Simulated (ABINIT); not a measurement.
# NbC (Niobocarbide) (Fm-3m) in ABINIT: further runs, part 2 of 2

ABINIT 10.8.3 (patched build). The steps go on from the part before.

### 3 Equation of state, BP86+D3

Contents of run.abi:

```
# Datasets: one volume each
ndtset 7
getwfk -1
scalecart1 3*0.9795861087
scalecart2 3*0.9864848297
scalecart3 3*0.9932883884
scalecart4 3*1.0000000000
scalecart5 3*1.0066227096
scalecart6 3*1.0131594038
scalecart7 3*1.0196128224

# Pseudopotentials
pp_dirpath "./"
pseudos "Nb.GGA_PBE-JTH.xml, C.GGA_PBE-JTH.xml"

# Structure
acell 3.1601309158 3.1601309158 3.1601309158 Angstrom
rprim
     0.0000000000     0.7071067812     0.7071067812
     0.7071067812     0.0000000000     0.7071067812
     0.7071067812     0.7071067812     0.0000000000
ntypat 2
znucl 41 6
natom 2
typat 1 2
xred
     0.0000000000     0.0000000000     0.0000000000
     0.5000000000     0.5000000000     0.5000000000

# Plane-wave basis
ecut 544.227725 eV
pawecutdg 40.0

# k points
kptopt 1
ngkpt 10 10 10
nshiftk 1
shiftk 0.0 0.0 0.0

# Exchange and correlation
ixc -106132
vdw_xc 6

# Bands and occupations
nband 13
occopt 3
tsmear 0.05 eV

# SCF cycle
nstep 100
tolvrs 1.0e-9

# Output
iomode 3
prtwf 1
prtden 0
prteig 0
prtebands 0
```

Potentials or basis: JTH PAW PBE v2.0.

Launch:

```bash
> abinit run.abi > log 2>&1
```

Results (log left out):

```
Equilibrium volume                      : 10.96 Å³/atom
Bulk modulus                            : 318 GPa
Pressure derivative of the bulk modulus : 4.3
```

Energy against volume, from the lowest point:
```tsv
volume (Å³/atom)	energy (meV/atom)
10.488	21.45
10.711	5.60
10.934	0.00
11.158	3.54
11.381	15.14
11.604	34.23
11.827	59.89
```

Caveat: pressures at fixed basis lie under the slope of the energies; the PAW data sets were made with another functional, which shifts forces and pressure a little.

### 4 Equation of state, BP86

Changes to run.abi since step 3:

```diff
@@ -41,3 +41,2 @@
 ixc -106132
-vdw_xc 6
 
@@ -58 +57,2 @@
 prtebands 0
+enunit 2
```

Potentials or basis: JTH PAW PBE v2.0.

Launch:

```bash
> abinit run.abi > log 2>&1
```

run.abo:

```text
.Version 10.8.3 of ABINIT
 DATASET    1 : space group Fm -3 m (#225); Bravais cF (face-center cubic)
================================================================================
 Values of the parameters that define the memory need for DATASET  1.
     intxc =       0    ionmov =       0      iscf =      17    lmnmax =      18
     lnmax =       6     mgfft =      24  mpssoang =       3    mqgrid =    3001
     natom =       2  nloc_mem =       2    nspden =       1   nspinor =       1
    nsppol =       1      nsym =      48    n1xccc =       1    ntypat =       2
    occopt =       3   xclevel =       2
       mpw =         614          nfft =       13824          nkpt =          47
 PAW method is used; the additional fine FFT grid is defined by:
   mgfftf=        36    nfftf =     46656
================================================================================
================================================================================
[... 71 lines left out ...]
 DATASET    7 : space group Fm -3 m (#225); Bravais cF (face-center cubic)
[... 1472 lines left out ...]
                      -0.0000000000E+00 -0.0000000000E+00 -0.0000000000E+00
            fcart5    -0.0000000000E+00 -0.0000000000E+00 -0.0000000000E+00
                      -0.0000000000E+00 -0.0000000000E+00 -0.0000000000E+00
[... 38 lines left out ...]
                       0.0000000000E+00  0.0000000000E+00  0.0000000000E+00
           xangst1     0.0000000000E+00  0.0000000000E+00  0.0000000000E+00
                       2.1889341392E+00  2.1889341392E+00  2.1889341392E+00
           xangst2     0.0000000000E+00  0.0000000000E+00  0.0000000000E+00
                       2.2043496762E+00  2.2043496762E+00  2.2043496762E+00
           xangst3     0.0000000000E+00  0.0000000000E+00  0.0000000000E+00
                       2.2195525683E+00  2.2195525683E+00  2.2195525683E+00
           xangst4     0.0000000000E+00  0.0000000000E+00  0.0000000000E+00
                       2.2345500000E+00  2.2345500000E+00  2.2345500000E+00
           xangst5     0.0000000000E+00  0.0000000000E+00  0.0000000000E+00
                       2.2493487758E+00  2.2493487758E+00  2.2493487758E+00
           xangst6     0.0000000000E+00  0.0000000000E+00  0.0000000000E+00
                       2.2639553458E+00  2.2639553458E+00  2.2639553458E+00
           xangst7     0.0000000000E+00  0.0000000000E+00  0.0000000000E+00
                       2.2783758323E+00  2.2783758323E+00  2.2783758323E+00
             xred      0.0000000000E+00  0.0000000000E+00  0.0000000000E+00
                       5.0000000000E-01  5.0000000000E-01  5.0000000000E-01
 Calculation completed.
```

Results:

- Equilibrium volume: 11.33 Å³/atom
- Bulk modulus: 294 GPa
- Pressure derivative of the bulk modulus: 4.3

Energy against volume, from the lowest point:
```tsv
volume (Å³/atom)	energy (meV/atom)
10.488	66.39
10.711	34.58
10.934	13.68
11.158	2.52
11.381	0.00
11.604	5.51
11.827	18.13
```

Caveat: pressures at fixed basis lie under the slope of the energies; the PAW data sets were made with another functional, which shifts forces and pressure a little.

### 5 Band structure, PBEsol

Contents of run.abi:

```
# Datasets: ground state, then fixed potential
ndtset 2

# Pseudopotentials
pp_dirpath "./"
pseudos "Nb.GGA_PBE-JTH.xml, C.GGA_PBE-JTH.xml"

# Structure
acell 3.1601309158 3.1601309158 3.1601309158 Angstrom
rprim
     0.0000000000     0.7071067812     0.7071067812
     0.7071067812     0.0000000000     0.7071067812
     0.7071067812     0.7071067812     0.0000000000
ntypat 2
znucl 41 6
natom 2
typat 1 2
xred
     0.0000000000     0.0000000000     0.0000000000
     0.5000000000     0.5000000000     0.5000000000

# Plane-wave basis
ecut 20.0
pawecutdg 40.0

# Exchange and correlation
ixc -116133

# Bands and occupations
occopt 3
tsmear 0.00183747

# SCF cycle
nstep 100

# Output
iomode 3
prtwf 0
prteig 0
prtebands 0
enunit 1
prtden1 1

# Dataset 1
kptopt1 1
ngkpt1 10 10 10
nshiftk1 1
shiftk1 0.0 0.0 0.0
nband1 13
tolvrs1 1.0e-9

# Dataset 2: bands along G-X-W-K-G-L-U-W-L-K
iscf2 -2
getden2 1
nband2 17
nbdbuf2 2
tolwfr2 1.0e-12
kptopt2 -9
ndivsm2 5
prteig2 1
prtvol2 -3
kptbounds2
     0.0000000000     0.0000000000     0.0000000000
     0.5000000000     0.0000000000     0.5000000000
     0.5000000000     0.2500000000     0.7500000000
     0.3750000000     0.3750000000     0.7500000000
     0.0000000000     0.0000000000     0.0000000000
     0.5000000000     0.5000000000     0.5000000000
     0.6250000000     0.2500000000     0.6250000000
     0.5000000000     0.2500000000     0.7500000000
     0.5000000000     0.5000000000     0.5000000000
     0.3750000000     0.3750000000     0.7500000000
```

Launch:

```bash
> abinit run.abi > log 2>&1
```

Results (log left out):

| Quantity | Value |
| --- | --- |
| Free energy | -1722.5174 eV |
| Pressure | -4.7 GPa |
| Band gap on the k mesh | none (metal or under the smearing width) |
| Valence electrons inside the program's atomic spheres | Nb 10.17; C 2.42 |

Levels at the corners of the path, in eV from the Fermi level:
```csv
point,band 6,band 7,band 8,band 9,band 10,band 11
Γ,-1.27,-1.27,-1.27,-0.13,-0.13,-0.13
X,-4.15,-3.78,-1.23,-1.23,2.06,3.32
W,-4.57,-4.33,-4.33,1.61,1.61,3.33
K,-5.11,-4.15,-3.42,-0.25,2.57,3.51
Γ,-1.27,-1.27,-1.27,-0.13,-0.13,-0.13
L,-7.52,-5.06,-5.06,2.22,2.22,3.65
U,-5.11,-4.15,-3.42,-0.25,2.57,3.51
W,-4.57,-4.33,-4.33,1.61,1.61,3.33
L,-7.52,-5.06,-5.06,2.22,2.22,3.65
K,-5.11,-4.15,-3.42,-0.25,2.57,3.51
```

Caveat: the PAW data sets were made with another functional, which shifts forces and pressure a little.

### 6 Summary

| task | level | V0 of scaled cells (Å³/atom) | B0 (GPa) |
| --- | --- | --- | --- |
| equation of state | RPBE | 11.41 | 288 |
| equation of state | BP86+D3 | 10.96 | 318 |
| equation of state | BP86 | 11.33 | 294 |
| band structure | PBEsol | - | - |

Alike in all rows: potentials or basis JTH PAW PBE v2.0; no spin polarisation; cell as given; k mesh 10 × 10 × 10; cutoff (eV) 544; smearing fermi-dirac 0.05 eV.

Caveats: the PAW data sets were made with another functional, which shifts forces and pressure a little; pressures at fixed basis lie under the slope of the energies (some runs).

Absolute energies hang on the potentials; compare differences alone.
